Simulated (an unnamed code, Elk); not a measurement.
Band structure of RbCl

```
CELL_PARAMETERS angstrom
3.74200 0.00000 0.00000
0.00000 3.74200 0.00000
0.00000 0.00000 3.74200
ATOMIC_POSITIONS crystal
Rb 0.00000 0.00000 0.00000
Cl 0.50000 0.50000 0.50000
```

Atom numbers follow the list: Rb1, Cl2.

Conventional cell: a = 3.742 Å, b = 3.742 Å, c = 3.742 Å, α = 90.00°, β = 90.00°, γ = 90.00°. Around Rb (atom 1) lie 8 Cl at 3.24 Å. Cl (atom 2) has 8 Rb at 3.24 Å as nearest neighbours.

The geometry is COD entry 1011313, unchecked; take it as a test cell.

The calculation used Elk 11.2.3 with local patches, DFT, PBE, all-electron APW+lo, Dirac cores, scalar-relativistic bands.

The runs use a Γ-centred 6×6×6 k mesh, Fermi–Dirac smearing of 0.0272 eV, R·Kmax = 8 on the mean sphere radius, lmax = 10, no spin polarisation; local orbitals for empty d or f shells were added to the species files; the unnamed code's LAPW agrees with Elk's plain run of this crystal within 0.15 eV in the gap (where the two part, Elk's levels and gaps are left out).

Points in fractions of the reciprocal vectors of this cell: Γ (0, 0, 0), X (0, 0.5, 0), M (0.5, 0.5, 0), R (0.5, 0.5, 0.5). The path joins them by straight lines in the order Γ–X–M–Γ–R–X–R–M; legs that retrace an earlier one aren't tabulated. Energies are in eV from the top of the valence band.

Task: Is there a gap, and where are the band edges?

Result: 5.77 eV, indirect from M (0.5, 0.5, 0) to Γ (the direct gap is only 0.06 eV larger).

Task: List the levels between -8 and 6 eV at the symmetry points.

Result: 
Γ: -0.06 (×3), 5.77
X: -1.87, -0.27 (×2)
M: -7.95, -0.91 (×2), 0.00
R: -1.59 (×3)

Task: What is the character of the state at the top of the valence band on the path?

Result: Cl p 76 % inside the spheres, with 23 % between them (or in higher l).

Task: What is the character of the state at the bottom of the conduction band on the path?

Result: Rb s 16 %, Cl s 12 % inside the spheres, with 72 % between them (or in higher l).

Wall time with 2 atoms in the input: unnamed code, 7.9 s on one thread (processor not recorded). Time covers all that its run computed. Some hosts were shared, and the unnamed code was a development build.
